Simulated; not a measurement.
# Li, one cell by several methods

```yaml
crystal:
  lattice:
    - [-1.71966, 1.71966, 1.71966]
    - [1.71966, -1.71966, 1.71966]
    - [1.71966, 1.71966, -1.71966]
  atoms:
    - { symbol: Li, position: [0.00000, 0.00000, 0.00000] }
```

The conventional cell has a = 3.439 Å, b = 3.439 Å, c = 3.439 Å, α = 90.00°, β = 90.00°, γ = 90.00°. Li (atom 1) has 8 Li at 2.98 Å as nearest neighbours.

Structure from Materials Project entry mp-135 (possibly hypothetical), not relaxed further.

Methods: DFT, r2SCAN, PAW with the program's default frozen-core files, scalar-relativistic; DFT, r2SCAN, all-electron LAPW, scalar-relativistic.

For PAW: a Γ-centred 17×17×17 k mesh, Fermi–Dirac smearing of 0.05 eV, cutoff 500 eV, no spin polarisation; the PAW files were made with PBE, and the program remakes their frozen cores for this functional. LAPW targets a basis error of 0.5 meV/atom. The runs share mesh, smearing and spin set-up. Plane-wave (PAW) pressures include the program's estimate of the Pulay term.

Stress and pressure are positive in compression.

Levels count from the Fermi level.

PAW results:

```json
{"quantity": "pressure (GPa)", "PAW": "0.46"}
{"quantity": "highest filled level at Γ (eV)", "PAW": "-3.946"}
{"quantity": "lowest empty level at Γ (eV)", "PAW": "16.153"}
{"quantity": "highest filled level at H (eV)", "PAW": "-48.086"}
{"quantity": "lowest empty level at H (eV)", "PAW": "6.064"}
{"quantity": "highest filled level at N (eV)", "PAW": "-48.100"}
{"quantity": "lowest empty level at N (eV)", "PAW": "0.270"}
```

Problem. What does full-potential LAPW give for the same quantities?

Solution. 
```
                      quantity     LAPW
                pressure (GPa)     0.46
highest filled level at Γ (eV)   -3.943
  lowest empty level at Γ (eV)   16.152
highest filled level at H (eV)  -48.100
  lowest empty level at H (eV)    6.065
highest filled level at N (eV)  -48.113
  lowest empty level at N (eV)    0.270
```

Of two timed runs behind this, the shorter took 4 s of wall time and the longer 83 s, on one thread of Arm Neoverse V1. Launch command: `dft run input.yaml --threads 1 --pin off --max-ram 2048MiB --backend cpu --events-out ev --progress --plain --runs-dir out`. The hosts were shared with other jobs. The program was a development build.
